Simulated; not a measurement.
Notes on VIr

```
CELL_PARAMETERS angstrom
3.94951 0.00000 0.00000
0.00000 3.94951 0.00000
0.00000 0.00000 3.70971
ATOMIC_POSITIONS crystal
Ir 0.00000 0.00000 0.00000
V 0.00000 0.50000 0.50000
V 0.50000 0.00000 0.50000
Ir 0.50000 0.50000 0.00000
```

Single point with PBE, no spin polarisation. Cutoff 420 eV, PAW datasets, 9×9×9 Γ-centred k mesh, gaussian filling (width 0.0215 eV).

(1) What is the formation energy?

(2) Give the Bader charges.

(3) Is there a gap?

(4) What does the stress say?

(5) Describe some of the short contacts.

Origin: a database entry at a rescaled volume. Caveats: no spin polarisation, so a magnetic state may lie lower; atoms or cell far from equilibrium.

Results:

(1) -0.48 eV an atom against the elements' usual phases (free molecules for gases, crystals otherwise, with no correction for O₂ or N₂), so it is bound against them; other compounds may still compete. Relaxing would lower it.

(2) Bader charges in e: V +1.10, Ir -1.10. In the mean V gives up most and Ir takes most.

(3) It is a metal, with about 5.1 states/eV a cell as the mean within 0.25 eV of the Fermi level, mostly V d (68 %) and Ir d (23 %).

(4) The pressure is -10.1 GPa (compression positive), so with the atoms held at these fractions the cell would first shrink.

(5) Ir–V at 2.71 Å: least valence density 0.33 e/Å³ and ELF 0.27 there. Ir–Ir at 2.79 Å: least valence density 0.41 e/Å³ and ELF 0.39 there. V–V at 2.79 Å: least valence density 0.24 e/Å³ and ELF 0.29 there. Both are smooth PAW fields, read partly inside the augmentation spheres.

The run behind this (4 atoms in its input) took 33 s of wall time on one thread (processor not recorded). The program was a development build.
